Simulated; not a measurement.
Crystal: ThSb.

```xyz
2
Lattice="0.0000 3.1590 3.1590 3.1590 0.0000 3.1590 3.1590 3.1590 0.0000" Properties=species:S:1:pos:R:3 pbc="T T T"
Th    0.0000    0.0000    0.0000
Sb    3.1590    3.1590    3.1590
```

Base run:

* Program: an electronic-structure code
* Functional: PBE
* Potentials or basis: built-in PAW
* Cutoff: 420 eV (not typed: the program's choice for these potentials)
* k mesh: 7 × 7 × 7
* Occupations: fermi-dirac, width 0.05 eV
* Spin: no spin polarisation
* Hubbard terms: Th f U = 5 eV

Its results: band gap on the k mesh none (metal or under the smearing width); pressure 4.2 GPa.

Problem. The run is repeated on the same cell with these changes: hubbard terms from Th f U = 5 eV to Th f U = 3 eV. What comes out?

Solution. Band gap on the k mesh none (metal or under the smearing width); pressure 3.3 GPa.

Caveats: the magnetic or orbital state may not be the lowest; spin-orbit coupling is left out, which moves the levels of the heavy elements; U without spin polarisation on a metal has little footing; the U is typed as a test and isn't derived for this compound.

Cost: of two timed runs behind this (inputs of 2 atoms), the shorter took 2.8 s of wall time and the longer 2.9 s, on 2 threads of Arm Neoverse V2. The hosts were shared, so the times are rough. The program was a development build.
